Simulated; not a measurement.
Runs of the program on CoTe. Symmetry: P6_3/mmc, No. 194, hexagonal system. Conventional cell: a = 3.886 Å, b = 3.886 Å, c = 5.360 Å, α = 90.00°, β = 90.00°, γ = 120.00°. Te (site symmetry -6m2) is surrounded by 6 Co at 2.61 Å. Co (site symmetry -3m) is surrounded by 6 Te at 2.61 Å and 2 Co at 2.68 Å.

```tsv
task	level	potentials or basis	spin	U	cell	cutoff (eV)	smearing	double counting	hubbard projectors	driver	conventional	other keys	gap on the mesh (eV)	pressure (GPa)	moment (μB)
single point	r2SCAN+D4+U	built-in PAW	collinear, program default start	Co d U = 6 eV	volume scaled by 0.88	500	fermi-dirac 0.15 eV	amf	ortho-atomic (the default)	-	-	-	none	43.7	2.19
atomic charges	PBE	built-in PAW	collinear, random start	-	as given	420	gaussian 0.01 eV	-	-	chain	yes	-	none	0.5	0.54
single point	r2SCAN+D4+U	built-in PAW	collinear, program default start	Co d U = 6 eV	volume scaled by 0.88	500	fermi-dirac 0.15 eV	amf	ortho-atomic (the default)	chain	-	-	none	43.7	2.19
single point	PBEsol+D4+U	built-in PAW small core	collinear, ferromagnetic start	Co d U = 4.5 eV	as given	420	gaussian 0.025 eV	fll (the default)	ortho-atomic	calculator	-	hamiltonian.xc = pbesol; scf.n_extra_bands = 4	-	6.5	(a)
```

Alike in all rows: k mesh 8 × 8 × 5.

**Question.** Estimate the missing entries.

**Answer.** (a) 2.35.

Caveats: the magnetic or orbital state may not be the lowest (some runs); the U is typed as a test and isn't derived for this compound (some runs); pairwise dispersion overbinds metals, which lowers pressure and volume (some runs); the PAW data sets come from PBE, with cores solved anew for the run's functional, which leaves a small shift of forces and pressure (some runs); the starting moments weren't kept (some runs); the PAW data sets were made with another functional, which shifts forces and pressure a little (some runs).

A k mesh can miss the band edges, and the runs leave out spin-orbit coupling on Te.

A gap of «none» marks a metal or a gap under the smearing width.

Timing: 4 timed runs behind this (inputs of 4 atoms) needed 26 to 78 s of wall time each, on 2 threads of Arm Neoverse V2. Among them: PBEsol+D4+U single point, 46 s; r2SCAN+D4+U single point (2 runs), 74 to 78 s each. Launch command of the longest: `dft run input.yaml --threads 2 --pin off --max-ram 5120MiB --backend cpu --events-out ev --progress --plain --runs-dir out`. This isn't a like-for-like benchmark. The hosts were shared, and the program was a development build.
